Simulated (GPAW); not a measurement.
Here is a GPAW 26.7.0 calculation.

run.py

```python
import spglib
from ase import Atoms
from ase.eos import EquationOfState
from ase.io import Trajectory, read
from ase.units import GPa
from gpaw import GPAW, PW

atoms = read('AlAs.cif')
cell, positions, numbers = spglib.find_primitive(
    (atoms.cell[:], atoms.get_scaled_positions(), atoms.numbers), symprec=1e-4)
atoms = Atoms(numbers, cell=cell, scaled_positions=positions, pbc=True)

traj = Trajectory('eos.traj', 'w')
volumes, energies = [], []
for x in [0.94, 0.96, 0.98, 1.0, 1.02, 1.04, 1.06]:
    a = atoms.copy()
    a.set_cell(atoms.cell * x**(1 / 3), scale_atoms=True)
    calc = GPAW(mode=PW(600),
                xc='PBE',
                kpts={'size': (8, 8, 8), 'gamma': True},
                occupations={'name': 'fermi-dirac', 'width': 0.05},
                nbands=11,
                convergence={'density': 1e-05, 'energy': 1e-05},
                maxiter=150,
                txt=f'eos-{x:.2f}.txt')
    a.calc = calc
    energies.append(a.get_potential_energy(force_consistent=True))
    volumes.append(a.get_volume())
    p = -a.get_stress()[:3].mean() / GPa
    calc.write(f'eos-{x:.2f}.gpw')
    traj.write(a)
    print(f'{x:.2f} {volumes[-1]:10.4f} A^3 {energies[-1]:14.6f} eV {p:9.3f} GPa', flush=True)

v0, e0, B = EquationOfState(volumes, energies, eos='birchmurnaghan').fit()
print(f'V0 = {v0:.4f} A^3, E0 = {e0:.6f} eV, B0 = {B / GPa:.2f} GPa')
```

AlAs.cif

```cif
data_AlAs
_cell_length_a 5.66080000
_cell_length_b 5.66080000
_cell_length_c 5.66080000
_cell_angle_alpha 90.00000000
_cell_angle_beta 90.00000000
_cell_angle_gamma 90.00000000
_space_group_name_H-M_alt 'F-43m'
_space_group_name_Hall 'F -4 2 3'
_space_group_IT_number 216
loop_
_space_group_symop_operation_xyz
'x,y,z'
'y,-x,-z'
'-x,-y,z'
'-y,x,-z'
'x,-y,-z'
'y,x,z'
'-x,y,-z'
'-y,-x,z'
'z,x,y'
'-z,y,-x'
'z,-x,-y'
'-z,-y,x'
'-z,x,-y'
'z,y,x'
'-z,-x,y'
'z,-y,-x'
'y,z,x'
'-x,-z,y'
'-y,z,-x'
'x,-z,-y'
'-y,-z,x'
'x,z,y'
'y,-z,-x'
'-x,z,-y'
'x,y+1/2,z+1/2'
'y,-x+1/2,-z+1/2'
'-x,-y+1/2,z+1/2'
'-y,x+1/2,-z+1/2'
'x,-y+1/2,-z+1/2'
'y,x+1/2,z+1/2'
'-x,y+1/2,-z+1/2'
'-y,-x+1/2,z+1/2'
'z,x+1/2,y+1/2'
'-z,y+1/2,-x+1/2'
'z,-x+1/2,-y+1/2'
'-z,-y+1/2,x+1/2'
'-z,x+1/2,-y+1/2'
'z,y+1/2,x+1/2'
'-z,-x+1/2,y+1/2'
'z,-y+1/2,-x+1/2'
'y,z+1/2,x+1/2'
'-x,-z+1/2,y+1/2'
'-y,z+1/2,-x+1/2'
'x,-z+1/2,-y+1/2'
'-y,-z+1/2,x+1/2'
'x,z+1/2,y+1/2'
'y,-z+1/2,-x+1/2'
'-x,z+1/2,-y+1/2'
'x+1/2,y,z+1/2'
'y+1/2,-x,-z+1/2'
'-x+1/2,-y,z+1/2'
'-y+1/2,x,-z+1/2'
'x+1/2,-y,-z+1/2'
'y+1/2,x,z+1/2'
'-x+1/2,y,-z+1/2'
'-y+1/2,-x,z+1/2'
'z+1/2,x,y+1/2'
'-z+1/2,y,-x+1/2'
'z+1/2,-x,-y+1/2'
'-z+1/2,-y,x+1/2'
'-z+1/2,x,-y+1/2'
'z+1/2,y,x+1/2'
'-z+1/2,-x,y+1/2'
'z+1/2,-y,-x+1/2'
'y+1/2,z,x+1/2'
'-x+1/2,-z,y+1/2'
'-y+1/2,z,-x+1/2'
'x+1/2,-z,-y+1/2'
'-y+1/2,-z,x+1/2'
'x+1/2,z,y+1/2'
'y+1/2,-z,-x+1/2'
'-x+1/2,z,-y+1/2'
'x+1/2,y+1/2,z'
'y+1/2,-x+1/2,-z'
'-x+1/2,-y+1/2,z'
'-y+1/2,x+1/2,-z'
'x+1/2,-y+1/2,-z'
'y+1/2,x+1/2,z'
'-x+1/2,y+1/2,-z'
'-y+1/2,-x+1/2,z'
'z+1/2,x+1/2,y'
'-z+1/2,y+1/2,-x'
'z+1/2,-x+1/2,-y'
'-z+1/2,-y+1/2,x'
'-z+1/2,x+1/2,-y'
'z+1/2,y+1/2,x'
'-z+1/2,-x+1/2,y'
'z+1/2,-y+1/2,-x'
'y+1/2,z+1/2,x'
'-x+1/2,-z+1/2,y'
'-y+1/2,z+1/2,-x'
'x+1/2,-z+1/2,-y'
'-y+1/2,-z+1/2,x'
'x+1/2,z+1/2,y'
'y+1/2,-z+1/2,-x'
'-x+1/2,z+1/2,-y'
loop_
_atom_site_label
_atom_site_type_symbol
_atom_site_symmetry_multiplicity
_atom_site_Wyckoff_symbol
_atom_site_fract_x
_atom_site_fract_y
_atom_site_fract_z
_atom_site_occupancy
As1 As 4 c 0.2500000000 0.2500000000 0.2500000000 1
Al1 Al 4 a 0.0000000000 0.0000000000 0.0000000000 1
```

Potentials or basis: GPAW PAW data sets (gpaw-data 1.2.1), pw.

The run is started by

```bash
$ OMP_NUM_THREADS=1 python run.py
```

Estimate the pressure derivative of the bulk modulus.

4.3.

Estimate the bulk modulus.

67 GPa.

What does it give for the equilibrium volume?

23.59 Å³/atom.

Energy against volume, from the lowest point:
```
volume (Å³/atom)  energy (meV/atom)
          21.314              55.34
          21.768              34.22
          22.221              18.63
          22.675               8.05
          23.128               1.99
          23.582               0.00
          24.035               1.69
```

PBE usually gives volumes a little too large and moduli too small. Zero-point motion and thermal expansion aren't in these numbers.

Cost: the PBE equation of state behind this (2 atoms in its input) needed 55 s on one thread of AMD EPYC 7B13 (Zen 3). The host was shared with other jobs, which can slow a run.
